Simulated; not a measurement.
# TaRu (Cmmm): notebook

Runs on TaRu. Level: LDA. Tasks: single point, equation of state.

Program: an electronic-structure code. These are calculated values, not measurements. Logs are shortened: lines on timing, memory, paths and dates and some standing lists are left out, and cuts for length are marked.

## 1. The crystal as given

It takes space group Cmmm (No. 65, orthorhombic). Conventional cell: a = 3.308 Å, b = 4.683 Å, c = 4.162 Å, α = 90.00°, β = 90.00°, γ = 90.00°. Around Ta (site symmetry mmm) lie 4 Ru at 2.66 Å and 4 Ta at 2.87 Å. Ru (site symmetry mmm) has 4 Ta at 2.66 Å and 4 Ru at 2.87 Å as nearest neighbours.

The cell comes from a database or a generator and needn't be the stable form of this composition.

## 2. Single point, LDA, 15.16 Å³/atom (volume scaled by 0.94)

The input, input.yaml:

```yaml
crystal:
  lattice:
    - [1.6203549333, -2.2938115668, 0.0]
    - [1.6203549333, 2.2938115668, 0.0]
    - [0.0, 0.0, 4.0774517494]
  atoms:
    - { symbol: Ta, position: [0.5, 0.5, 0.5] }
    - { symbol: Ru, position: [0.0, 0.0, 0.0] }
kpoints:
  mp_grid: { grid: [10, 10, 7] }
scf:
  occupations: { method: fermi_dirac, width: 0.05 }
hamiltonian:
  xc: lda
  pseudopotentials: { kind: all_electron, lapw: { basis_error: 0.001 } }
output:
  forces: true
  stress: true
  eigenvalues: true
```

Potentials or basis: all-electron LAPW, scalar-relativistic.

On the command line:

```
> dft run input.yaml --threads 1 --pin off --max-ram 3072MiB --backend cpu --events-out ev --progress --plain --runs-dir out
```

Standard output:

```text
Warning: RAYON_NUM_THREADS=1 ignored (pool sized by the plan → 1); use --threads N
LAPW: plane waves up to 9.026 Å⁻¹, error target 1.0e-3 eV per atom; small_component_spin mean_spin; Ru in spheres of 1.263 Å, 32 of its electrons in bands, Dirac shells []; Ta in spheres of 1.341 Å, 43 of its electrons in bands, Dirac shells [] (how accurate: hamiltonian.pseudopotentials.lapw.basis_error, Limitations)
Engine: dft, aarch64-unknown-linux-gnu
Pseudopotentials: kind: all_electron
Pseudopotential: Ta, LAPW, valence charge 43, lapw/all_electron/scalar/gaussian/Ta, Koelling and Harmon's equation, gaussian nucleus
Pseudopotential: Ru, LAPW, valence charge 32, lapw/all_electron/scalar/gaussian/Ru, Koelling and Harmon's equation, gaussian nucleus
Functional definition: SPW92
  exchange = slater_x
  correlation = pw_c
Crystal: 2 atoms, lattice volume = 30.310 Å³
Basis set: ecut = 310.4230389205677 eV, 361 PW (Γ), exchange–correlation at level 2
Bands: 45, of which v1, the nominal top of the filled ones, is band 38 counted from 1 (37 counted from 0)
Symmetry: 8 space group operations
Space group: Cmmm (ITA 65), of the structure as read, at distance tolerance 3.1e-5 Å
k-points: 124 of 700
Non-local potential: Ta, projectors of the file, none
Non-local potential: Ru, projectors of the file, none
Initial density: superposition of atomic densities (chi_scale 0.1, normalization cell, long waves kept (reshape's long-wave potential 0.00 eV rms))
Initial wavefunctions: plane waves of lowest kinetic energy (no species holds an atomic orbital)
Functional: x = slater, c = lda
iter 1 solved again at ethr=4.65e-3 eV; its pass at ethr=1.00e-1 eV (dr2=3.48e0 eV) is discarded
SCF iter   1: F=—  HF=-547496.042597 eV  |F-HF|=—  |Δ(HF+E_count)|=         —  Δρ=8.01e-2  dr2=3.49e0  ethr=4.65e-3  ⟨swp⟩=2.0  Hψ=33281  notcnv=0
preconditioner: auto → Kerker (q_TF=auto, 3.173 Å⁻¹)  [metal: Δε(μ)=0.021 eV  Ē_g=25.337 eV  σ=0.050 eV  W_gap=0.11  n_scr=22 (ndim 8)  ℏωp=42.1 eV  f_vac=0.000  D(μ)=1.72/eV (n_scr^D=22)]
SCF iter   2: F=—  HF=-547496.176747 eV  |F-HF|=—  |Δ(HF+E_count)|=   1.34e-1  Δρ=8.56e-2  dr2=5.44e0  ethr=4.65e-3  ⟨swp⟩=2.2  Hψ=15984  notcnv=0
iter 3 solved again at ethr=2.58e-4 eV; its pass at ethr=4.65e-3 eV (dr2=1.93e-1 eV) is discarded
SCF iter   3: F=—  HF=-547494.857824 eV  |F-HF|=—  |Δ(HF+E_count)|=    1.32e0  Δρ=2.22e-2  dr2=1.93e-1  ethr=2.58e-4  ⟨swp⟩=2.0  Hψ=26798  notcnv=0
SCF iter   4: F=—  HF=-547494.797690 eV  |F-HF|=—  |Δ(HF+E_count)|=         —  Δρ=8.39e-3  dr2=2.78e-2  ethr=2.58e-4  ⟨swp⟩=2.0  Hψ=16407  notcnv=0
the basis was enlarged: its passes take 495.2 KiB over the memory plan, 1 of 1 planned eigensolver slots
SCF iter   5: F=—  HF=-547494.786558 eV  |F-HF|=—  |Δ(HF+E_count)|=   1.11e-2  Δρ=5.18e-3  dr2=9.78e-3  ethr=3.71e-5  ⟨swp⟩=2.0  Hψ=16478  notcnv=0
SCF iter   6: F=—  HF=-547494.788383 eV  |F-HF|=—  |Δ(HF+E_count)|=   1.83e-3  Δρ=3.50e-3  dr2=5.80e-3  ethr=1.30e-5  ⟨swp⟩=2.0  Hψ=16480  notcnv=0
SCF iter   7: F=—  HF=-547494.786412 eV  |F-HF|=—  |Δ(HF+E_count)|=   1.97e-3  Δρ=1.12e-3  dr2=4.53e-4  ethr=7.73e-6  ⟨swp⟩=2.0  Hψ=15960  notcnv=0
SCF iter   8: F=—  HF=-547494.786285 eV  |F-HF|=—  |Δ(HF+E_count)|=   1.27e-4  Δρ=3.23e-4  dr2=3.17e-5  ethr=6.04e-7  ⟨swp⟩=2.0  Hψ=16479  notcnv=0
SCF iter   9: F=—  HF=-547494.786280 eV  |F-HF|=—  |Δ(HF+E_count)|=   4.35e-6  Δρ=1.58e-4  dr2=1.78e-5  ethr=4.23e-8  ⟨swp⟩=2.0  Hψ=16479  notcnv=0
SCF iter  10: F=—  HF=-547494.786278 eV  |F-HF|=—  |Δ(HF+E_count)|=   1.87e-6  Δρ=8.71e-5  dr2=5.84e-6  ethr=2.38e-8  ⟨swp⟩=2.0  Hψ=16479  notcnv=0
SCF iter  11: F=—  HF=-547494.786278 eV  |F-HF|=—  |Δ(HF+E_count)|=   8.06e-7  Δρ=2.43e-5  dr2=5.58e-7  ethr=7.78e-9  ⟨swp⟩=2.0  Hψ=16479  notcnv=0
SCF iter  12: F=-547494.786278 eV  HF=-547494.786278 eV  |F-HF|=6.04e-8  |Δ(HF+E_count)|=   6.27e-8  Δρ=9.40e-6  dr2=5.83e-8  ethr=7.45e-10  ⟨swp⟩=2.0  Hψ=16479  notcnv=0
SCF 1 converged in 12 iterations: F = -547494.786278 eV  dr2 = 5.83e-8
SCF converged after 12 iterations
Free energy (F): -547494.786278 eV
Harris-Foulkes:  -547494.786278 eV  (|F-HF|=6.04e-8)
Internal energy: -547494.768753 eV  (E = F + TS)
E sigma→0 (E₀):  -547494.777515 eV
Entropy (-TS):   -0.017524 eV (-8.762 meV/atom)
Fermi energy:    26.425456 eV
--- Per-component energies (eV) ---
  E_band       = -8954.245773
  E_kinetic    = 601583.695359
  E_xc         = -11893.100743
  E_electrostatic = -1137185.363369  (all electrons and nuclei)
  E_smearing   = -0.017524  (= −TS)
  E_closure    = 0.000000  (closes the sum)
  E_atoms      = -547473.053281  (free atoms, spherical and without spin; not in F)
  Σ components = -547494.786278   (vs F -547494.786278, Δ=0.00e0)
  Basis errors (estimates in eV, not in F): energy 2.9e-4 per atom: plane waves 2.5e-4 (1.4e-4 summed), levels above the bands 1.4e-97, relativity 1.2e-8, radial functions 3.5e-5, core shells 2.2e-7; eigenvalues (radial functions only) 1.7e-6; not estimated: angular momenta, meshes, grids; target (lapw.basis_error) 1.0e-3; muffin-tin radii Ru 1.263 Å, Ta 1.341 Å
--- Forces (eV/Å), atoms counted from 1 ---
  atom   1  Ta     0.00000000     0.00000000     0.00000000
  atom   2  Ru     0.00000000     0.00000000     0.00000000
  max |Σ_I F_I| component: 1.58e-30 eV/Å
--- Stress (GPa, compression-positive) ---
        2.642992       0.000000       0.000000
        0.000000      -1.921199       0.000000
        0.000000       0.000000       3.429452
  P = ⅓ Tr σ = 1.3837 GPa (13.837 kbar)
--- Band table (eV; the first three rows and the last of 124) ---
  k-point 0: bands = ["-416.4740", "-416.4395", "-416.3858", "-367.7329", "-367.7095", "-367.7047", "-243.2353", "-243.1965", "-243.1853", "-243.1671", "-243.1361", "-189.8164", "-189.8156", "-189.7880", "-189.7872", "-189.7771", "-46.1466", "-41.3245", "-16.3634", "-16.0946", "-15.8856", "-7.9247", "-7.4344", "-7.2514", "6.8617", "6.8806", "6.8875", "6.8967", "6.9014", "6.9054", "6.9655", "17.9495", "20.5257", "22.4333", "23.5246", "24.6594", "26.0273", "26.0614", "27.4879", "29.2225", "30.1415", "30.3172", "32.9466", "37.7739", "40.0056"]
  k-point 1: bands = ["-416.4740", "-416.4395", "-416.3858", "-367.7329", "-367.7095", "-367.7047", "-243.2353", "-243.1965", "-243.1853", "-243.1671", "-243.1361", "-189.8164", "-189.8156", "-189.7880", "-189.7872", "-189.7771", "-46.1461", "-41.3254", "-16.3550", "-16.0931", "-15.8856", "-7.9468", "-7.4394", "-7.2512", "6.8611", "6.8805", "6.8873", "6.8969", "6.9005", "6.9047", "6.9653", "18.2240", "20.6549", "22.5298", "23.7648", "24.7503", "25.8422", "26.0265", "26.9267", "28.8225", "29.9130", "30.2021", "32.1573", "38.2016", "40.5322"]
  k-point 2: bands = ["-416.4740", "-416.4395", "-416.3858", "-367.7329", "-367.7095", "-367.7047", "-243.2353", "-243.1965", "-243.1853", "-243.1671", "-243.1361", "-189.8164", "-189.8156", "-189.7880", "-189.7872", "-189.7771", "-46.1450", "-41.3275", "-16.3359", "-16.0899", "-15.8854", "-7.9963", "-7.4506", "-7.2508", "6.8597", "6.8802", "6.8868", "6.8971", "6.8986", "6.9030", "6.9647", "18.9751", "20.9383", "22.7876", "24.4259", "24.9863", "25.3941", "25.7403", "25.9497", "27.7651", "29.4638", "29.9656", "30.5281", "39.3342", "41.8237"]
  k-point 123: bands = ["-416.4740", "-416.4395", "-416.3858", "-367.7329", "-367.7095", "-367.7047", "-243.2353", "-243.1965", "-243.1853", "-243.1671", "-243.1361", "-189.8164", "-189.8156", "-189.7880", "-189.7872", "-189.7771", "-46.0761", "-41.2006", "-16.3468", "-16.2799", "-16.2440", "-8.4435", "-7.9495", "-7.8160", "6.8544", "6.8762", "6.8826", "6.8936", "6.8983", "6.9292", "6.9471", "21.8918", "22.2960", "22.3067", "23.5789", "23.9907", "25.4788", "26.8646", "27.7077", "28.3883", "33.3207", "33.6591", "34.5947", "35.3005", "37.5709"]
```

It took 52 s on 1 thread of Arm Neoverse V2, shared host; peak memory 0.65 GiB.

Results:

| Property | Result |
| --- | --- |
| Free energy | -547494.7863 eV |
| Pressure | 1.4 GPa |
| Band gap on the k mesh | none (metal or under the smearing width) |

## 3. Single point, LDA, 15.48 Å³/atom (volume scaled by 0.96)

Changes to input.yaml since step 2:

```diff
@@ -2,5 +2,5 @@
   lattice:
-    - [1.6203549333, -2.2938115668, 0.0]
-    - [1.6203549333, 2.2938115668, 0.0]
-    - [0.0, 0.0, 4.0774517494]
+    - [1.6317662595, -2.3099657016, 0.0]
+    - [1.6317662595, 2.3099657016, 0.0]
+    - [0.0, 0.0, 4.1061671444]
   atoms:
```

Potentials or basis: all-electron LAPW, scalar-relativistic.

On the command line:

```
> dft run input.yaml --threads 1 --pin off --max-ram 3072MiB --backend cpu --events-out ev --progress --plain --runs-dir out
```

Wall time 53 s (1 thread of Arm Neoverse V2, shared host); peak memory 0.65 GiB.

It converged, with:

```
Free energy            : -547494.7802 eV
Pressure               : -4.3 GPa
Band gap on the k mesh : none (metal or under the smearing width)
```

## 4. Single point, LDA, 15.80 Å³/atom (volume scaled by 0.98)

Changes to input.yaml since step 3:

```diff
@@ -2,5 +2,5 @@
   lattice:
-    - [1.6317662595, -2.3099657016, 0.0]
-    - [1.6317662595, 2.3099657016, 0.0]
-    - [0.0, 0.0, 4.1061671444]
+    - [1.6430201756, -2.325897003, 0.0]
+    - [1.6430201756, 2.325897003, 0.0]
+    - [0.0, 0.0, 4.1344864334]
   atoms:
```

On the command line:

```
> dft run input.yaml --threads 1 --pin off --max-ram 3072MiB --backend cpu --events-out ev --progress --plain --runs-dir out
```

It took 55 s on 1 thread of Arm Neoverse V2, shared host; peak memory 0.65 GiB.

It converged, with:

```
Free energy            : -547494.7525 eV
Pressure               : -9.4 GPa
Band gap on the k mesh : none (metal or under the smearing width)
```

## 5. Single point, LDA, 16.12 Å³/atom

Changes to input.yaml since step 4:

```diff
@@ -2,5 +2,5 @@
   lattice:
-    - [1.6430201756, -2.325897003, 0.0]
-    - [1.6430201756, 2.325897003, 0.0]
-    - [0.0, 0.0, 4.1344864334]
+    - [1.654122, -2.341613, 0.0]
+    - [1.654122, 2.341613, 0.0]
+    - [0.0, 0.0, 4.162423]
   atoms:
```

On the command line:

```
> dft run input.yaml --threads 1 --pin off --max-ram 3072MiB --backend cpu --events-out ev --progress --plain --runs-dir out
```

Run time: 58 s. Hardware: 1 thread of Arm Neoverse V2, shared host; peak memory 0.65 GiB.

The run converged. Its results:

```yaml
Free_energy: -547494.7054 eV
Pressure: -13.9 GPa
Band_gap_on_the_k_mesh: none (metal or under the smearing width)
```

## 6. Single point, LDA, 16.44 Å³/atom (volume scaled by 1.02)

Changes to input.yaml since step 5:

```diff
@@ -2,5 +2,5 @@
   lattice:
-    - [1.654122, -2.341613, 0.0]
-    - [1.654122, 2.341613, 0.0]
-    - [0.0, 0.0, 4.162423]
+    - [1.6650767696, -2.3571208228, 0.0]
+    - [1.6650767696, 2.3571208228, 0.0]
+    - [0.0, 0.0, 4.1899895186]
   atoms:
```

Potentials or basis: all-electron LAPW, scalar-relativistic.

On the command line:

```
> dft run input.yaml --threads 1 --pin off --max-ram 3072MiB --backend cpu --events-out ev --progress --plain --runs-dir out
```

Run time: 55 s. Hardware: 1 thread of Arm Neoverse V2, shared host; peak memory 0.65 GiB.

Results (log left out):

| Quantity | Value |
| --- | --- |
| Free energy | -547494.6412 eV |
| Pressure | -17.9 GPa |
| Band gap on the k mesh | none (metal or under the smearing width) |

## 7. Single point, LDA, 16.77 Å³/atom (volume scaled by 1.04)

Changes to input.yaml since step 6:

```diff
@@ -2,5 +2,5 @@
   lattice:
-    - [1.6650767696, -2.3571208228, 0.0]
-    - [1.6650767696, 2.3571208228, 0.0]
-    - [0.0, 0.0, 4.1899895186]
+    - [1.6758892594, -2.3724272311, 0.0]
+    - [1.6758892594, 2.3724272311, 0.0]
+    - [0.0, 0.0, 4.2171980051]
   atoms:
```

On the command line:

```
> dft run input.yaml --threads 1 --pin off --max-ram 3072MiB --backend cpu --events-out ev --progress --plain --runs-dir out
```

Run time: 58 s. Hardware: 1 thread of Arm Neoverse V2, shared host; peak memory 0.65 GiB.

Results (log left out):

* Free energy: -547494.5615 eV
* Pressure: -21.6 GPa
* Band gap on the k mesh: none (metal or under the smearing width)

## 8. Single point, LDA, 17.09 Å³/atom (volume scaled by 1.06)

Changes to input.yaml since step 7:

```diff
@@ -2,5 +2,5 @@
   lattice:
-    - [1.6758892594, -2.3724272311, 0.0]
-    - [1.6758892594, 2.3724272311, 0.0]
-    - [0.0, 0.0, 4.2171980051]
+    - [1.6865640011, -2.38753864, 0.0]
+    - [1.6865640011, 2.38753864, 0.0]
+    - [0.0, 0.0, 4.2440598631]
   atoms:
```

On the command line:

```
> dft run input.yaml --threads 1 --pin off --max-ram 3072MiB --backend cpu --events-out ev --progress --plain --runs-dir out
```

It took 51 s on 1 thread of Arm Neoverse V2, shared host; peak memory 0.64 GiB.

The run converged. Its results:

```
Free energy            : -547494.4681 eV
Pressure               : -24.8 GPa
Band gap on the k mesh : none (metal or under the smearing width)
```

## 9. Equation of state, LDA

Potentials or basis: all-electron LAPW, scalar-relativistic.

No new run: the results of the series are fitted here.

What came out:

```yaml
Equilibrium_volume: 15.23 Å³/atom
Bulk_modulus_at_fixed_shape_and_positions: 277 GPa
Pressure_derivative_of_the_bulk_modulus: 4.4
```

Energy against volume, from the lowest point:
| volume (Å³/atom) | energy (meV/atom) |
| --- | --- |
| 15.155 | 0.00 |
| 15.477 | 3.05 |
| 15.800 | 16.90 |
| 16.122 | 40.42 |
| 16.445 | 72.56 |
| 16.767 | 112.39 |
| 17.090 | 159.08 |

Caveat: the cell was scaled at fixed shape and fractional positions, which overstates the stiffness of a crystal with free parameters, most of all of layers and chains. The run has no spin-orbit coupling, so splittings on Ta are missing.
